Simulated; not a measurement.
**Zr₂SN₂: energy along a strain**

Zr₂SN₂, P-3m1, a = 3.605 Å, c = 6.412 Å (as given, not relaxed at this level: -0.6 GPa, forces to 2.45 eV/Å). The structure is a COD entry; whether it is the stable form wasn't checked. The program: PBE, PAW, 420 eV, Γ-centred 9×9×4 mesh on 5 atoms, Gaussian smearing 0.05 eV; no spin polarisation. Cell vectors (Å): 3.605 0.000 0.000; -1.802 3.122 0.000; 0.000 0.000 6.412. The cell is strained by x per cent times the pattern (0 0 1 0 0 0) in the order xx yy zz yz xz xy (engineering shears), with fractional coordinates held. y is the free energy over the start, V0 = 14.433 Å³/atom. Points with a strain past 8.5 % were computed too (2) and aren't used here.

```tsv
x (%)	y (meV/atom)
-7.50	?
-5.00	31.77
-2.50	7.52
0.00	0.00
2.50	6.43
5.00	24.50
7.50	52.26
```

**Question.** Fit y = c1 x + c2 x² + c3 x³ to the other rows, get the stiffness along the pattern, and predict the missing energy.

**Answer.** Least squares on the rows shown. y = −0.097608 x + 1.1263 x² − 0.024638 x³. The clamped-ion stiffness p·C·p = 2 × 11.26 eV × 160.2 / 14.433 Å³ = 250 GPa, which is C33 in these axes (second derivative at the start, which stands under stress). At x = -7.50 the fit asked for gives 74.48 meV/atom. The run gave 75.98 meV/atom, so the fit is 1.50 meV/atom too low, 2 % of the span of the series, against an rms of 0.08 meV/atom on the fitted rows. The row lies outside the fitted range. With a term in x⁴ added, a fit to the same known rows predicts 75.92 meV/atom, so most of the miss is curvature that the known rows already hold.

Run times: 9 of the runs behind this (PBE single point; inputs of 5 atoms) took 4.5 to 5.9 s of wall time each (median 5.2 s), on one thread (processor not recorded). The program was a development build.
